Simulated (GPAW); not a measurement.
Here is a GPAW 26.7.0 calculation.

File run.py:

```python
import numpy as np
from ase.dft.bandgap import bandgap
from ase.io import read, write
from ase.units import GPa
from gpaw import GPAW, PW
from gpaw.spinorbit import soc_eigenstates

atoms = read('POSCAR')

calc = GPAW(mode=PW(800),
            xc='PBE',
            kpts={'size': (7, 7, 7), 'gamma': True},
            occupations={'name': 'fermi-dirac', 'width': 0.05},
            nbands=19,
            convergence={'density': 1e-05, 'energy': 1e-05},
            maxiter=150,
            txt='gpaw.txt')
atoms.calc = calc
energy = atoms.get_potential_energy()
forces = atoms.get_forces()
stress = atoms.get_stress()
calc.write('gs.gpw')
write('result.traj', atoms)
print(f'Energy: {energy:.6f} eV')
print('Forces (eV/A):')
print(forces.round(4))
print('Stress (GPa):', (stress / GPa).round(3))
print('Fermi level:', round(calc.get_fermi_level(), 4), 'eV')
print(f'Gap: {bandgap(calc)[0]:.4f} eV, direct: {bandgap(calc, direct=True)[0]:.4f} eV')

path = atoms.cell.bandpath('GXWKGLUWLK,UX', npoints=80, eps=1e-4)
bs_calc = calc.fixed_density(kpts=path, symmetry='off', nbands=28,
                             convergence={'bands': 'CBM+6.0', 'eigenstates': 1e-6}, txt='bands.txt')
bs = bs_calc.band_structure()
bs.write('bs.json')
print(f'Gap on the path: {bandgap(bs_calc)[0]:.4f} eV')

soc = soc_eigenstates(bs_calc, theta=0, phi=0)
np.savetxt('soc_bands.dat', soc.eigenvalues(), fmt='%.4f')
mesh = soc_eigenstates('gs.gpw', theta=0, phi=0)
np.savetxt('soc_mesh.dat', mesh.eigenvalues(), fmt='%.4f')
print('Fermi level with spin-orbit coupling:', round(mesh.fermi_level, 4), 'eV')
```

Contents of POSCAR:

```
NbC
1.0
    0.0000000000      2.2345500000      2.2345500000
    2.2345500000      0.0000000000      2.2345500000
    2.2345500000      2.2345500000      0.0000000000
Nb C
1 1
Direct
    0.0000000000      0.0000000000      0.0000000000
    0.5000000000      0.5000000000      0.5000000000
```

Potentials or basis: GPAW PAW data sets (gpaw-data 1.2.1), pw.

The run is started by

```bash
$ OMP_NUM_THREADS=1 python run.py
```

Problem. Predict the band gap along the path.

Solution. None (metal or under the smearing width).

Problem. What does it give for the pressure?

Solution. 1.7 GPa.

Levels at the corners of the path, in eV from the Fermi level:
| point | band 12 | band 13 | band 14 | band 15 | band 16 | band 17 | band 18 | band 19 | band 20 | band 21 |
| --- | --- | --- | --- | --- | --- | --- | --- | --- | --- | --- |
| Γ | -1.45 | -1.45 | -1.45 | -1.36 | -1.36 | -0.35 | -0.35 | -0.28 | -0.28 | -0.28 |
| X | -4.27 | -3.96 | -3.96 | -1.47 | -1.47 | -1.32 | -1.32 | 1.87 | 1.87 | 3.05 |
| W | -4.72 | -4.56 | -4.56 | -4.40 | -4.40 | 1.44 | 1.44 | 1.44 | 1.44 | 3.11 |
| K | -5.25 | -4.31 | -4.31 | -3.58 | -3.58 | -0.40 | -0.40 | 2.36 | 2.36 | 3.31 |
| Γ | -1.45 | -1.45 | -1.45 | -1.36 | -1.36 | -0.35 | -0.35 | -0.28 | -0.28 | -0.28 |
| L | -7.63 | -5.22 | -5.22 | -5.18 | -5.18 | 2.01 | 2.01 | 2.02 | 2.02 | 3.46 |
| U | -5.25 | -4.31 | -4.31 | -3.58 | -3.58 | -0.40 | -0.40 | 2.36 | 2.36 | 3.31 |
| W | -4.72 | -4.56 | -4.56 | -4.40 | -4.40 | 1.44 | 1.44 | 1.44 | 1.44 | 3.11 |
| L | -7.63 | -5.22 | -5.22 | -5.18 | -5.18 | 2.01 | 2.01 | 2.02 | 2.02 | 3.46 |
| K | -5.25 | -4.31 | -4.31 | -3.58 | -3.58 | -0.40 | -0.40 | 2.36 | 2.36 | 3.31 |
| U | -5.25 | -4.31 | -4.31 | -3.58 | -3.58 | -0.40 | -0.40 | 2.36 | 2.36 | 3.31 |
| X | -4.27 | -3.96 | -3.96 | -1.47 | -1.47 | -1.32 | -1.32 | 1.87 | 1.87 | 3.05 |

Caveat: spin-orbit coupling was added after a scalar SCF, so levels and gaps hold it while energy, forces, pressure and moments don't; this program's spin-orbit splittings come out too wide for heavy elements.

Run time: the PBE band structure behind this (2 atoms in its input) took 36 s (wall time) on one thread of Arm Neoverse V1. The host was shared with other jobs.
